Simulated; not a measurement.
**Calculated gradients around a point defect for BaTiO3 with Cl replacing O**

Defect: Cl replacing O, cell charge +1, 20 atoms; a supercell of BaTiO3 (cubic perovskite type, Pm-3m) built from a measured structure from the Crystallography Open Database (COD), with the ions relaxed around the defect (PBE).

Space group I4/mmm (No. 139); a = 8.0120, c = 8.0120 Å.

| site | Wyckoff | site symmetry | x | y | z |
| --- | --- | --- | --- | --- | --- |
| Ba | 8h | m.2m | 0.7466 | 0.2534 | 0.0000 |
| Ti5 | 4e | 4mm | 0.0000 | 0.0000 | 0.7240 |
| Ti6 | 4d | -4m2 | 0.5000 | 0.0000 | 0.7500 |
| Cl | 2a | 4/mmm | 0.0000 | 0.0000 | 0.0000 |
| O10 | 4c | mmm. | 0.5000 | 0.0000 | 0.0000 |
| O12 | 2b | 4/mmm | 0.0000 | 0.0000 | 0.5000 |
| O13 | 16n | .m. | 0.0000 | 0.2480 | 0.7433 |

One atom of each set is listed; the run and its k-mesh use a cell of 20 atoms with edges of 6.94, 6.94, 6.94 Å.

Level of theory: DFT, PBE, plane waves and PAW, scalar-relativistic, 420 eV cutoff, Γ-centred 3×3×3 k-points, Fermi–Dirac smearing 0.01 eV, cell charge +1.

Conventions: |V_zz| ≥ |V_yy| ≥ |V_xx|, η = (V_xx − V_yy)/V_zz, C_Q = eQV_zz/h.

Moments used: Q(35Cl) = -81.12 mb; Q(47Ti) = 302.0 mb; Q(17O) = -25.58 mb; Q(137Ba) = 236.0 mb.

The last gradient column comes from a run on the pure host: its own cell of 5 atoms at the same lattice, PBE, 8×8×8 k-points, ions relaxed with PBE. Small differences can come from the two k-meshes.

Task: What gradients do the nuclei at and around the defect feel?

Result: The run is not spin-polarised.

| site | atoms alike | distance (Å) | V_zz (10²¹ V/m²) | η | C_Q (MHz) | V_zz (η) in the pure host |
| --- | --- | --- | --- | --- | --- | --- |
| Cl | 1 | 0.00 | 5.32 | 0.00 | -10.4 | O 2.60 (0.00) |
| Ti5 | 2 | 2.21 | -0.81 | 0.00 | -5.88 | 0.00 |
| O13 | 8 | 2.86 | 2.77 | 0.33 | -1.71 | 2.60 (0.00) |
| Ba | 4 | 2.87 | 3.27 | 0.29 | 18.6 | 0.00 |
| O10 | 2 | 4.01 | 2.44 | 0.57 | -1.51 | 2.60 (0.00) |
| O12 | 1 | 4.01 | 0.26 | 0.00 | -0.158 | 2.60 (0.00) |
| Ti6 | 2 | 4.48 | -0.93 | 0.00 | -6.80 | 0.00 |

Against the pure host, among the host's own atoms, the gradient tensor moves most on Ba at 2.87 Å, by 3.27 along its most changed direction (V_zz from 0.00 to 3.27); on Ti6, the farthest listed (4.48 Å), it moves by 0.93.

The impurity has 2 Ti at 2.21 Å, angle 180°; also 4 Ba at 2.87 Å.

The defect repeats with the cell of 20 atoms, so it feels its images. O10, O12 and Ti6 lie about as near to a second image as to the first, so V_zz and η there (zeros too) aren't those beside a lone defect. The relaxation keeps the site symmetry 4/mmm of the start, so the impurity can't leave its site, and an angle of 180° at it is imposed, not found; a start off the site could end lower. This high-symmetry form of BaTiO3 is unstable when cold, to polar off-centring of Ti. The symmetry of the cell holds that distortion back, wholly or in part, and it would change the field gradients, the more the larger the distortion. A uniform background compensates the cell's charge. Without spin–orbit coupling (the program notes it for Ba) the gradients can shift by some per cent, and by up to a factor of two, as the program warns. The cell keeps the host's lattice, and with the defect in it the PBE pressure is 15 GPa (in a charged cell this depends on the convention for the mean potential).

Run times: of two timed runs behind this (inputs of 5 to 20 atoms), the shorter needed 13 s of wall time and the longer 71 s, on one thread of Arm Neoverse N1 or Arm Neoverse V1. Launch command: `dft run input.yaml --threads 1 --pin off --max-ram 3072MiB --backend cpu --events-out ev --progress --plain --runs-dir out`. The machines were shared with other jobs. The program was a development build.
